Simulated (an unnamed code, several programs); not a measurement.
Rb2PdBr6 (started from an entry of an open crystallographic database), relaxed with PBE in the unnamed code (plane waves, PAW): space group Fm-3m (No. 225), cubic; a = 10.696 Å in the conventional setting, 33.99 Å³ an atom. Around Rb lie 12 Br at 3.79 Å; around Pd lie 6 Br at 2.51 Å; around Br lie 1 Pd at 2.51 Å and 4 Rb at 3.79 Å. The cell was then scaled with its shape and fractional coordinates held, which makes it stiffer than a relaxed compression. Spin-unpolarised throughout; all numbers are computed.

```tsv
V (Å³/atom)	E (meV/atom)
31.953	12.14
32.973	2.95
33.993	0.00
36.032	8.81
```

Task: Pass a cubic E = c₀ + c₁u + c₂u² + c₃u³, with u = V − 33.738 Å³, through these points.

Result: c₀ = 0.21, c₁ = -1.475, c₂ = 2.638, c₃ = -0.1571 (meV and Å³).

Task: Where is the minimum, and what bulk modulus follows?

Result: dE/du = 0 at u = +0.287, so V₀ = 34.02 Å³. B = V₀ d²E/dV² = 34.02 × (2c₂ + 6c₃u) = 34.02 × 5.006 = 170 meV/Å³, and 1 meV/Å³ is 0.16022 GPa: 27 GPa. A third-order Birch-Murnaghan fit to all five points gives 34.03 Å³ and 27 GPa.

Task: Predict the energy and the pressure at the withheld volume, 35.013 Å³.

Result: With u = +1.275: E ≈ 2.29 meV and P = −dE/dV ≈ -0.72 GPa. The run gives 2.25 meV and, from its stress, -0.71 GPa.

Cost: 5 of the runs behind this (PBE single point; inputs of 9 atoms) took 3.5 to 4.3 s of wall time each (median 3.9 s), on 2 threads of Arm Neoverse V2. Launch command: `dft run input.yaml --threads 2 --pin off --max-ram 3686MiB --backend cpu --events-out ev --progress --plain --runs-dir out`. The hosts were shared, so the times are rough. The unnamed code was a development build.
